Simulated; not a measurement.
## TiNi: strain energy, fitted

TiNi, Pm-3m, a = 2.971 Å. The structure is a COD entry; whether it is the stable form wasn't checked. The program: PBEsol, PAW, 420 eV, Γ-centred 18×18×18 mesh on 2 atoms, Gaussian smearing 0.10 eV; no spin polarisation. Series: uniaxial strain along c, with a, b and atoms relaxed; x is the strain in per cent. y is the free energy over the unstrained cell, V0 = 13.111 Å³/atom.

```tsv
x (%)	y (meV/atom)
-4.5	3.53
-3.0	?
-1.5	0.44
0.0	0.00
1.5	0.29
3.0	1.20
4.5	3.00
```

Question: Fit y = c2 x² + c3 x³ to the other rows, turn c2 into a modulus, and predict the missing energy.

Answer: Least squares on the rows shown. y = 0.1596 x² − 0.003179 x³. In eV per unit strain² c2 is 1.596; this is Young's modulus along the axis (E = ½ Y V0 ε²): 2 × 1.596 × 160.2 / (13.111) = 39 GPa. With a term in x⁴ added, the coefficient of x² becomes 0.1359, 15 % less, which shows how far this figure hangs on the form. At x = -3.0 the fit asked for gives 1.52 meV/atom. The run gave 1.87 meV/atom, so the fit is 0.35 meV/atom too low, 9.9 % of the span of the series, against an rms of 0.08 meV/atom on the fitted rows. With a term in x⁴ added, a fit to the same known rows predicts 1.40 meV/atom, further off still.

Spin polarisation was left out, and a magnetic state may lie lower.

Wall time of the runs with 2 atoms in the input, where recorded: PBEsol single point, 4 s on one thread of Arm Neoverse V2; PBEsol cell relaxation (6 runs), 65 to 89 s each on one thread of Arm Neoverse V1. Each time covers all that its run computed. The hosts were shared, so the times are rough. The program was a development build.
